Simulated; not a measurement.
# MgPd (Pm-3m): notebook

One crystal, MgPd, is run at these levels: PBE, PBE+D3(BJ), PBE+D3(BJ)-ATM, PBE+D4; tasks: relaxation of cell and atoms.

Program: an electronic-structure code. These are calculated values, not measurements. Logs are shortened: lines on timing, memory, paths and dates and some standing lists are left out, and cuts for length are marked.

## Step 1: The structure

The structure is cubic, space group Pm-3m (No. 221). Conventional cell: a = 3.160 Å, b = 3.160 Å, c = 3.160 Å, α = 90.00°, β = 90.00°, γ = 90.00°. Pd (site symmetry m-3m) is surrounded by 8 Mg at 2.74 Å. Around Mg (site symmetry m-3m) lie 8 Pd at 2.74 Å.

## Step 2: Relaxation of cell and atoms, PBE

The input, input.yaml:

```yaml
crystal:
  lattice:
    - [3.16, 0.0, 0.0]
    - [0.0, 3.16, 0.0]
    - [0.0, 0.0, 3.16]
  atoms:
    - { symbol: Pd, position: [0.5, 0.5, 0.5] }
    - { symbol: Mg, position: [0.0, 0.0, 0.0] }
hamiltonian:
  xc: pbe
  pseudopotentials: { kind: paw }
kpoints:
  mp_grid: { grid: [8, 8, 8] }
scf:
  occupations: { method: fermi_dirac, width: 0.05 }
output:
  forces: true
  stress: true
  eigenvalues: true
  write_density: true
  write_potential: true
  elf: true
  volumetric_format: npy
relax:
  f_tol: 0.01
  max_steps: 40
  cell: { stress_tol: 0.05 }
```

Potentials or basis: built-in PAW.

Run with:

```sh
$ dft run input.yaml --threads 2 --pin off --max-ram 5632MiB --backend cpu --events-out ev --progress --plain --runs-dir out
```

Standard output:

```text
Warning: RAYON_NUM_THREADS=2 ignored (pool sized by the plan → 2); use --threads N
Engine: dft, x86_64-unknown-linux-gnu
Pseudopotentials: kind: paw
Pseudopotential: Pd, paw, valence charge 18, recommended cutoff 420 eV (normal), Pd.paw
Pseudopotential: Mg, paw, valence charge 10, recommended cutoff 420 eV (normal), Mg.paw
Functional definition: PBE
  parameter kappa = 0.804
  parameter beta = 0.06672455060314922
  exchange = pbe_x(kappa = kappa, mu = beta*pi^2/3)
  correlation = pbe_c(beta = beta)
Crystal: 2 atoms, lattice volume = 31.554 Å³
Basis set: ecut = 420 eV, 619 PW (Γ), exchange–correlation on 48×48×48 points (8 copies of the dense FFT grid, shifted against one another)
Bands: 18, of which v1, the nominal top of the filled ones, is band 14 counted from 1 (13 counted from 0)
Symmetry: 48 space group operations
Space group: Pm-3m (ITA 221), of the structure as read, at distance tolerance 3.2e-5 Å
k-points: 35 of 512
Non-local potential: Pd, projectors of the file, l = 0: 2, l = 1: 2, l = 2: 2, l = 3: 1
Non-local potential: Mg, projectors of the file, l = 0: 3, l = 1: 2, l = 2: 1
PAW form: soft (Blöchl's): semilocal exchange-correlation on the pseudo side does not see the compensation charge
PAW one-centre angular grid: Pd, 590 points (default); XC on 64 Gauss nodes
PAW one-centre angular grid: Mg, 110 points (default); XC on 64 Gauss nodes
Initial density: superposition of atomic densities (neutral atoms: chi_scale 0, normalization atom), corrected by the library's trained network
Initial wavefunctions: pseudopotential atomic-orbital guess
Functional: x = pbe(κ = 0.804, μ = 0.2195149727645171), c = pbe(β = 0.06672455060314922)
SCF iter   1: F=—  HF=-8898.087611 eV  |F-HF|=—  |Δ(HF+E_count)|=         —  Δρ=2.02e-3  dr2=5.36e-4  ethr=1.77e-3  ⟨swp⟩=5.3  Hψ=2957  notcnv=0
preconditioner: auto → none  [metal: Δε(μ)=0.110 eV  Ē_g=9.293 eV  σ=0.050 eV  W_gap=0.49  n_scr=6 (ndim 8)  ℏωp=22.9 eV  f_vac=0.000  D(μ)=1.18/eV (n_scr^D=6)  sad-step TF]
SCF iter   2: F=—  HF=-8898.088162 eV  |F-HF|=—  |Δ(HF+E_count)|=   5.51e-4  Δρ=1.07e-3  dr2=2.33e-4  ethr=1.91e-6  ⟨swp⟩=1.7  Hψ=1061  notcnv=0
SCF iter   3: F=—  HF=-8898.088120 eV  |F-HF|=—  |Δ(HF+E_count)|=   4.23e-5  Δρ=1.31e-4  dr2=3.52e-6  ethr=8.32e-7  ⟨swp⟩=2.1  Hψ=732  notcnv=0
SCF iter   4: F=—  HF=-8898.088107 eV  |F-HF|=—  |Δ(HF+E_count)|=   1.27e-5  Δρ=2.96e-5  dr2=1.55e-7  ethr=1.26e-8  ⟨swp⟩=2.2  Hψ=1072  notcnv=0
iter 5 did not close the SCF: its close was put off for the readings that it lacked (scf_convergence_deferred on its scf_iter line)
SCF iter   5: F=-8898.088107 eV  HF=-8898.088107 eV  |F-HF|=1.82e-8  |Δ(HF+E_count)|=   6.35e-8  Δρ=8.67e-6  dr2=2.18e-8  ethr=5.54e-10  ⟨swp⟩=2.0  Hψ=1082  notcnv=0
SCF iter   6: F=-8898.088107 eV  HF=-8898.088107 eV  |F-HF|=8.55e-11  |Δ(HF+E_count)|=   3.25e-9  Δρ=1.40e-6  dr2=2.10e-10  ethr=7.78e-11  ⟨swp⟩=5.5  Hψ=3264  notcnv=0
SCF 1 converged in 6 iterations: F = -8898.088107 eV  dr2 = 2.10e-10
relax step   1: F+E_penalty+E_count = -8898.08810680 eV  Δ(F+E_penalty+E_count) = +0.000e0 eV  max|allowed force component| = 3.251e-28 eV/Å  Δτ_max = 0.0000 Å  P = +2.741 GPa  Ω = 31.554 Å³  (6 SCF iters, dr2 threshold 1.00e-7 eV, accepted)
Crystal: 2 atoms, lattice volume = 32.621 Å³
Initial density: handed on by an earlier stage of this run
Initial wavefunctions: those handed on with the density
iter 1 solved again at ethr=1.01e-4 eV; its pass at ethr=3.10e-3 eV (dr2=2.82e-2 eV) is discarded
SCF iter   1: F=—  HF=-8898.101153 eV  |F-HF|=—  |Δ(HF+E_count)|=         —  Δρ=7.41e-3  dr2=2.85e-2  ethr=1.01e-4  ⟨swp⟩=1.0  Hψ=3503  notcnv=0
preconditioner: auto → none  [metal: Δε(μ)=0.055 eV  Ē_g=9.112 eV  σ=0.050 eV  W_gap=0.25  n_scr=6 (ndim 8)  ℏωp=22.5 eV  f_vac=0.000  D(μ)=1.24/eV (n_scr^D=6)]
SCF iter   2: F=—  HF=-8898.095579 eV  |F-HF|=—  |Δ(HF+E_count)|=   5.57e-3  Δρ=1.90e-3  dr2=1.82e-3  ethr=1.01e-4  ⟨swp⟩=2.2  Hψ=899  notcnv=0
SCF iter   3: F=—  HF=-8898.095058 eV  |F-HF|=—  |Δ(HF+E_count)|=   5.21e-4  Δρ=4.93e-4  dr2=1.27e-4  ethr=6.49e-6  ⟨swp⟩=1.8  Hψ=672  notcnv=0
SCF iter   4: F=—  HF=-8898.095015 eV  |F-HF|=—  |Δ(HF+E_count)|=   4.33e-5  Δρ=6.86e-5  dr2=5.02e-7  ethr=4.53e-7  ⟨swp⟩=2.0  Hψ=771  notcnv=0
iter 5 did not close the SCF: its close was put off for the readings that it lacked (scf_convergence_deferred on its scf_iter line)
SCF iter   5: F=-8898.095015 eV  HF=-8898.095015 eV  |F-HF|=6.83e-9  |Δ(HF+E_count)|=   2.90e-7  Δρ=1.09e-5  dr2=1.32e-8  ethr=1.79e-9  ⟨swp⟩=2.0  Hψ=1092  notcnv=0
SCF iter   6: F=-8898.095015 eV  HF=-8898.095015 eV  |F-HF|=3.09e-11  |Δ(HF+E_count)|=   9.26e-9  Δρ=1.59e-6  dr2=4.35e-10  ethr=4.70e-11  ⟨swp⟩=5.1  Hψ=3486  notcnv=0
the search or the solves at the SCF's close seem to have found levels that the self-consistency loop had missed (the run counts 2). By its estimate they hold under 1e-12 electrons; where the run keeps them, the occupations were computed again with them
SCF 2 converged in 6 iterations: F = -8898.095015 eV  dr2 = 4.35e-10
relax step   2: F+E_penalty+E_count = -8898.09501488 eV  Δ(F+E_penalty+E_count) = -6.908e-3 eV  max|allowed force component| = 2.662e-30 eV/Å  Δτ_max = 0.0000 Å  P = -0.504 GPa  Ω = 32.621 Å³  energy of the carried Pulay correction = -2.059e-4 eV  (6 SCF iters, dr2 threshold 2.00e-7 eV, accepted)
Crystal: 2 atoms, lattice volume = 32.450 Å³
iter 1 solved again at ethr=2.34e-6 eV; its pass at ethr=3.10e-3 eV (dr2=6.54e-4 eV) is discarded
SCF iter   1: F=—  HF=-8898.095496 eV  |F-HF|=—  |Δ(HF+E_count)|=         —  Δρ=1.18e-3  dr2=7.09e-4  ethr=2.34e-6  ⟨swp⟩=1.1  Hψ=2956  notcnv=0
preconditioner: auto → none  [metal: Δε(μ)=0.101 eV  Ē_g=9.065 eV  σ=0.050 eV  W_gap=0.46  n_scr=6 (ndim 8)  ℏωp=22.6 eV  f_vac=0.000  D(μ)=1.21/eV (n_scr^D=6)]
SCF iter   2: F=—  HF=-8898.095365 eV  |F-HF|=—  |Δ(HF+E_count)|=   1.31e-4  Δρ=3.09e-4  dr2=5.13e-5  ethr=2.34e-6  ⟨swp⟩=1.9  Hψ=718  notcnv=0
SCF iter   3: F=—  HF=-8898.095330 eV  |F-HF|=—  |Δ(HF+E_count)|=   3.46e-5  Δρ=7.53e-5  dr2=2.95e-6  ethr=1.83e-7  ⟨swp⟩=1.8  Hψ=676  notcnv=0
iter 4 did not close the SCF: its close was put off for the readings that it lacked (scf_convergence_deferred on its scf_iter line)
SCF iter   4: F=-8898.095329 eV  HF=-8898.095329 eV  |F-HF|=2.51e-9  |Δ(HF+E_count)|=   6.29e-7  Δρ=1.05e-5  dr2=1.20e-8  ethr=1.05e-8  ⟨swp⟩=2.0  Hψ=785  notcnv=0
iter 5 did not close the SCF: its close was put off for the readings that it lacked (scf_convergence_deferred on its scf_iter line)
SCF iter   5: F=-8898.095329 eV  HF=-8898.095329 eV  |F-HF|=1.22e-10  |Δ(HF+E_count)|=   6.74e-9  Δρ=1.63e-6  dr2=2.87e-10  ethr=4.29e-11  ⟨swp⟩=2.1  Hψ=1071  notcnv=0
SCF iter   6: F=-8898.095329 eV  HF=-8898.095329 eV  |F-HF|=0.00e0  |Δ(HF+E_count)|=  1.84e-10  Δρ=2.27e-7  dr2=8.28e-12  ethr=1.03e-12  ⟨swp⟩=4.1  Hψ=3031  notcnv=0
SCF 3 converged in 6 iterations: F = -8898.095329 eV  dr2 = 8.28e-12
relax step   3: F+E_penalty+E_count = -8898.09532942 eV  Δ(F+E_penalty+E_count) = -3.145e-4 eV  max|allowed force component| = 1.292e-29 eV/Å  Δτ_max = 0.0000 Å  P = -0.025 GPa  Ω = 32.450 Å³  energy of the carried Pulay correction = -1.734e-4 eV  (6 SCF iters, dr2 threshold 2.00e-7 eV, accepted)
Initial wavefunctions: pseudopotential atomic-orbital guess (no wavefunctions were taken with the density)
iter 1 solved again at ethr=7.56e-9 eV; its pass at ethr=3.10e-3 eV (dr2=2.12e-6 eV) is discarded
SCF iter   1: F=—  HF=-8898.095452 eV  |F-HF|=—  |Δ(HF+E_count)|=         —  Δρ=1.99e-4  dr2=3.66e-7  ethr=7.56e-9  ⟨swp⟩=4.0  Hψ=4767  notcnv=0
preconditioner: auto → none  [metal: Δε(μ)=0.097 eV  Ē_g=9.076 eV  σ=0.050 eV  W_gap=0.44  n_scr=6 (ndim 8)  ℏωp=22.6 eV  f_vac=0.000  D(μ)=1.20/eV (n_scr^D=6)]
SCF iter   2: F=—  HF=-8898.095475 eV  |F-HF|=—  |Δ(HF+E_count)|=   2.25e-5  Δρ=9.93e-5  dr2=8.87e-8  ethr=1.31e-9  ⟨swp⟩=2.6  Hψ=1031  notcnv=0
SCF iter   3: F=—  HF=-8898.095487 eV  |F-HF|=—  |Δ(HF+E_count)|=   1.21e-5  Δρ=1.23e-5  dr2=6.75e-9  ethr=3.17e-10  ⟨swp⟩=2.2  Hψ=787  notcnv=0
SCF iter   4: F=—  HF=-8898.095487 eV  |F-HF|=—  |Δ(HF+E_count)|=   1.63e-7  Δρ=1.07e-6  dr2=5.98e-11  ethr=2.41e-11  ⟨swp⟩=2.1  Hψ=839  notcnv=0
iter 5 did not close the SCF: its close was put off for the readings that it lacked (scf_convergence_deferred on its scf_iter line)
SCF iter   5: F=-8898.095487 eV  HF=-8898.095487 eV  |F-HF|=0.00e0  |Δ(HF+E_count)|=   1.04e-9  Δρ=9.87e-8  dr2=1.58e-12  ethr=1.00e-12  ⟨swp⟩=1.0  Hψ=630  notcnv=0
SCF iter   6: F=-8898.095487 eV  HF=-8898.095487 eV  |F-HF|=1.82e-12  |Δ(HF+E_count)|=    0.00e0  Δρ=3.14e-8  dr2=2.26e-13  ethr=1.00e-12  ⟨swp⟩=3.7  Hψ=2395  notcnv=0
SCF 4 converged in 6 iterations: F = -8898.095487 eV  dr2 = 2.26e-13
relax step   4: F+E_penalty+E_count = -8898.09548717 eV  Δ(F+E_penalty+E_count) = -1.577e-4 eV  max|allowed force component| = 1.053e-29 eV/Å  Δτ_max = 0.0000 Å  P = -0.032 GPa  Ω = 32.450 Å³  stress off target by 3.23e-2 GPa  SCF on the basis re-selected at this cell (its energy is not comparable with the rows above)  (6 SCF iters)
basis re-selected at this cell: Δ(F+E_penalty+E_count) = -1.577e-4 eV, ΔP = -0.008 GPa vs the last step (what re-selecting the basis moved, of the pressure what is left beyond the Pulay correction that the steps carried, after the strain that the cell walked since its last selection, with what the two solves' SCF thresholds leave and, on support functions, any second-order correction that the steps lacked; it is no measure of the basis error at this ecutwfc). This SCF's stress stands 3.23e-2 GPa from its target on what of the cell is left free (relax.cell.stress_tol is 5.00e-2 GPa) and its largest allowed force component is 1.05e-29 eV/Å (relax.f_tol is 1.00e-2 eV/Å): within both
SCF converged after 6 iterations
Free energy (F): -8898.095487 eV
Harris-Foulkes:  -8898.095487 eV  (|F-HF|=1.82e-12)
Internal energy: -8898.085609 eV  (E = F + TS)
E sigma→0 (E₀):  -8898.090548 eV
Entropy (-TS):   -0.009878 eV (-4.939 meV/atom)
Fermi energy:    13.151801 eV
--- Per-component energies (eV) ---
  E_band       = -536.852390
  E_kinetic    = 591.992604
  E_local      = -3554.245786  (includes V_loc(G=0)·N_el)
  E_nonlocal   = 312.158448
  E_hartree    = 1360.635627
  E_xc         = -198.640226
  E_vxc        = -250.276414  (∫ρ·V_xc dr)
  E_paw        = -4042.804766  (= ΣΔE_a)
  E_vpaw       = -357.752677  (= ΣTr[D̂ρ^β])
  E_aug_tail   = 0.000199  (compensation charges beyond the density's cutoff)
  E_ewald      = -3367.181708
  E_smearing   = -0.009878  (= −TS)
  E_closure    = -0.000000  (closes the sum)
  Σ components = -8898.095487   (vs F -8898.095487, Δ=0.00e0)
--- Forces (eV/Å), atoms counted from 1 ---
  atom   1  Pd    -0.00000000    -0.00000000     0.00000000
  atom   2  Mg    -0.00000000     0.00000000    -0.00000000
  max |Σ_I F_I| component: 2.10e-29 eV/Å
--- Stress (GPa, compression-positive) ---
       -0.032259       0.000000      -0.000000
        0.000000      -0.032259      -0.000000
       -0.000000      -0.000000      -0.032259
  P = ⅓ Tr σ = -0.0323 GPa (-0.323 kbar)
--- Band table (eV; the first three rows and the last of 35) ---
  k-point 0: bands = ["-71.1287", "-61.8970", "-36.8544", "-36.8544", "-36.8544", "-28.6438", "-28.6438", "-28.6438", "5.7401", "9.3270", "9.3270", "11.2123", "11.2123", "11.2123", "20.1336", "20.1336", "20.1336", "22.8715"]
  k-point 1: bands = ["-71.1284", "-61.8969", "-36.8605", "-36.8538", "-36.8538", "-28.6467", "-28.6437", "-28.6437", "5.9933", "9.3754", "9.4281", "11.0920", "11.0920", "11.2259", "18.3573", "20.4769", "20.4769", "22.7008"]
  k-point 2: bands = ["-71.1276", "-61.8966", "-36.8753", "-36.8525", "-36.8525", "-28.6535", "-28.6435", "-28.6435", "6.7123", "9.4957", "9.6706", "10.8223", "10.8223", "11.2590", "15.8616", "21.3982", "21.3982", "22.2783"]
  k-point 34: bands = ["-71.1221", "-61.8941", "-36.8884", "-36.8884", "-36.8884", "-28.6596", "-28.6596", "-28.6596", "9.1350", "9.1350", "9.1350", "11.9345", "11.9345", "16.6344", "16.6344", "16.6344", "19.3017", "20.1388"]
--- Relaxed structure (3 steps of the walk, 3 accepted, 1 SCFs on fresh bases) ---
  F+E_penalty+E_count = -8898.09548717 eV   max|allowed force component| = 1.053e-29 eV/Å   (the final SCF, on the basis selected at the relaxed cell)
  cell:  # Å, volume = 32.4504 Å³
    - [3.189627495313283, -1.765435782354966e-34, 4.49383653690355e-34]
    - [-1.765435782354966e-34, 3.189627495313283, 0.0]
    - [4.49383653690355e-34, 0.0, 3.189627495313283]
  atoms:
    - { symbol: Pd, position: [0.5, 0.5, 0.5] }
    - { symbol: Mg, position: [4.875772011106925e-34, 2.0315716712917847e-35, -2.7715555069715524e-47] }
```

Run time: 2.5 s. Hardware: 2 threads of Intel Xeon 6975P-C (Granite Rapids), shared host; peak memory 0.32 GiB.

What came out:

- Free energy: -8898.0955 eV
- Relaxed volume: 16.23 Å³/atom
- Relaxed cell: a = 3.190 Å, b = 3.190 Å, c = 3.190 Å, α = 90.00°, β = 90.00°, γ = 90.00°
- Space group after relaxing (to 0.05 Å): Pm-3m (No. 221)
- Energy gained by relaxing: 3.7 meV/atom
- Ionic steps: 4
- Pressure after relaxing: 0.0 GPa
- Band gap on the k mesh: none (metal or under the smearing width)

Step by step:
```
step  energy change (eV)  largest force (eV/Å)  volume (Å³)
   1              0.0000                0.0000        31.55
   2             -0.0069                0.0000        32.62
   3             -0.0072                0.0000        32.45
   4             -0.0074                0.0000        32.45
```

Final structure:
```cif
data_structure
_symmetry_space_group_name_H-M 'P 1'
_symmetry_Int_Tables_number 1
_cell_length_a 3.1896
_cell_length_b 3.1896
_cell_length_c 3.1896
_cell_angle_alpha 90.000
_cell_angle_beta 90.000
_cell_angle_gamma 90.000
_cell_volume 32.45
loop_
_atom_site_label
_atom_site_type_symbol
_atom_site_fract_x
_atom_site_fract_y
_atom_site_fract_z
_atom_site_occupancy
Pd1 Pd 0.50000 0.50000 0.50000 1
Mg1 Mg 0.00000 0.00000 0.00000 1
```

Caveat: the plane-wave basis is chosen anew once the cell has moved, so the energies of steps on either side of that aren't comparable. Zero-point motion and thermal expansion aren't in these numbers.

## Step 3: Relaxation of cell and atoms, PBE+D3(BJ)

input.yaml, as its differences from that of step 2:

```diff
@@ -11,2 +11,3 @@
   pseudopotentials: { kind: paw }
+  dispersion: d3bj
 kpoints:
@@ -19,6 +20,2 @@
   eigenvalues: true
-  write_density: true
-  write_potential: true
-  elf: true
-  volumetric_format: npy
 relax:
```

Potentials or basis: built-in PAW.

Run with:

```sh
$ dft run input.yaml --threads 2 --pin off --max-ram 5632MiB --backend cpu --events-out ev --progress --plain --runs-dir out
```

Wall time 2 s (2 threads of Intel Xeon 6975P-C (Granite Rapids), shared host); peak memory 0.31 GiB.

The run converged. Its results:

* Free energy: -8899.1100 eV
* Relaxed volume: 15.37 Å³/atom
* Relaxed cell: a = 3.133 Å, b = 3.133 Å, c = 3.133 Å, α = 90.00°, β = 90.00°, γ = 90.00°
* Space group after relaxing (to 0.05 Å): Pm-3m (No. 221)
* Energy gained by relaxing: 3.4 meV/atom
* Ionic steps: 4
* Pressure after relaxing: 0.0 GPa
* Band gap on the k mesh: none (metal or under the smearing width)

The path:
```tsv
step	energy change (eV)	largest force (eV/Å)	volume (Å³)
1	0.0000	0.0000	31.55
2	-0.0067	0.0000	30.56
3	-0.0070	0.0000	30.74
4	-0.0068	0.0000	30.74
```

Final structure:
```
Pd Mg
1.0
     3.13274    0.00000    0.00000
     0.00000    3.13274    0.00000
     0.00000    0.00000    3.13274
Pd Mg
1 1
Direct
  0.50000 0.50000 0.50000
  0.00000 0.00000 0.00000
```

Levels at points of the mesh, in eV from the Fermi level:
```csv
k point,band 12,band 13,band 14,band 15,band 16,band 17
"(0.00, 0.00, 0.00)",-2.05,-2.05,-2.05,7.22,7.22,7.22
"(0.00, 0.00, -0.50)",-2.84,-2.84,-1.94,-0.20,8.56,10.58
"(0.00, -0.50, -0.50)",-2.72,-1.31,-0.22,-0.22,2.81,5.41
"(-0.50, -0.50, -0.50)",-1.26,-1.26,3.51,3.51,3.51,6.53
```

Caveat: the plane-wave basis is chosen anew once the cell has moved, so the energies of steps on either side of that aren't comparable; pairwise dispersion overbinds metals, which lowers pressure and volume.

(Part 1 of 2 ends here.)
